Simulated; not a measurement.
What is wrong with this input? (MgPd3)

The input below was meant for crystalline MgPd3, with PBE, plane waves and PAW.

```yaml
crystal:
  lattice:
    - [-1.98811675, 1.98811675, 3.8681356]
    - [1.98811675, -1.98811675, 3.8681356]
    - [1.98811675, 1.98811675, -3.8681356]
  atoms:
    - { symbol: Mg, position: [0.0, 0.0, 0.0] }
    - { symbol: Pd, position: [0.5, 0.5, 0.0] }
    - { symbol: Pd, position: [0.75, 0.25, 0.5] }
    - { symbol: Pd, position: [0.25, 0.75, 0.5] }
basis:
  ecutwfc: 420
kpoints:
  mp_grid: { grid: [14, 14, 14] }
hamiltonian:
  xc: pbe
  hubbard: { sites: [{ species: Fe, l: d, u_eff: 4.0 }] }
scf:
  occupations: { method: gaussian, width: 0.1 }
output:
  forces: true
  stress: true
  eigenvalues: true
```

The program printed:

```text
Error: inconsistent input (hamiltonian.hubbard.sites[].species, crystal.atoms): hamiltonian.hubbard: Fe is not a species of this cell
```

Question: Name the fault and the cure.

Answer: The fault is a Hubbard U on a species that isn't in the cell. The entry names no atom of the cell. The cure is the entry removed.

The change to the input:

```diff
 hamiltonian:
-  hubbard: { sites: [{ species: Fe, l: d, u_eff: 4.0 }] }
```

With the mended input the run converges and gives a pressure of 3.56 GPa, no gap.